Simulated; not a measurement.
BaH2: the effect of target pressure

Crystal: BaH2.

```xyz
6
Lattice="4.4620 0.0000 0.0000 -2.2310 3.8642 0.0000 0.0000 0.0000 6.0553" Properties=species:S:1:pos:R:3 pbc="T T T"
Ba    0.0000    2.5762    1.5138
Ba    2.2310    1.2881    4.5415
H     0.0000    0.0000    0.0000
H     0.0000    0.0000    3.0276
H     2.2310    1.2881    1.5138
H     0.0000    2.5762    4.5415
```

The cell comes from a database or a generator and needn't be the stable form of this composition.

Alike in all runs:

- Program: an electronic-structure code
- Task: relaxation of cell and atoms
- Functional: PBEsol
- Potentials or basis: built-in PAW
- Cutoff: 420 eV (not typed: the program's choice for these potentials)
- k mesh: 7 × 7 × 5
- Occupations: fermi-dirac, width 0.05 eV
- Spin: no spin polarisation

Each run relaxes the cell or the atoms first.

| target pressure | relaxed volume (Å³/atom) | gap on the mesh (eV) |
| --- | --- | --- |
| 0 GPa | ? | ? |
| 2 GPa | 15.26 | 2.04 |
| 5 GPa | 14.32 | 2.00 |
| 10 GPa | 13.20 | 1.94 |
| 20 GPa | 11.75 | 1.50 |
| 30 GPa | 10.79 | 1.14 |

Problem. What does the run with target pressure 0 GPa give?

Solution. Relaxed volume 16.08 Å³/atom; gap on the mesh 1.94 eV.

Worked out: In Murnaghan's law V^(-B') rises as a straight line in P. The other rows fit best with B' = 3.3, V0 = 16.03 Å³/atom and B0 = 37 GPa, which gives 16.03 Å³/atom at 0 GPa, against the run's 16.08. A parabola through the other rows of the gap on the mesh, of slope -0.0167 eV per GPa there, extrapolates to 2.10 eV, against the run's 1.94.

Caveats: odd divisions of the mesh miss points on the zone boundary, where band edges often lie, so the gap on the mesh can be too wide; the plane-wave basis is chosen anew once the cell has moved, so the energies of steps on either side of that aren't comparable; spin-orbit coupling is left out, which moves the levels of the heavy elements; the PAW data sets come from PBE, with cores solved anew for the run's functional, which leaves a small shift of forces and pressure; the volume moved by over 15 % (some runs).

A k mesh can miss the band edges.

Timing: 6 timed runs behind this (PBEsol cell relaxation; inputs of 6 atoms) took 12 to 20 s of wall time each (median 15 s), on 2 threads of AMD EPYC 7R43 (Zen 3). Launch command: `dft run input.yaml --threads 2 --pin off --max-ram 5632MiB --backend cpu --events-out ev --progress --plain --runs-dir out`. The hosts were shared with other jobs. The program was a development build.
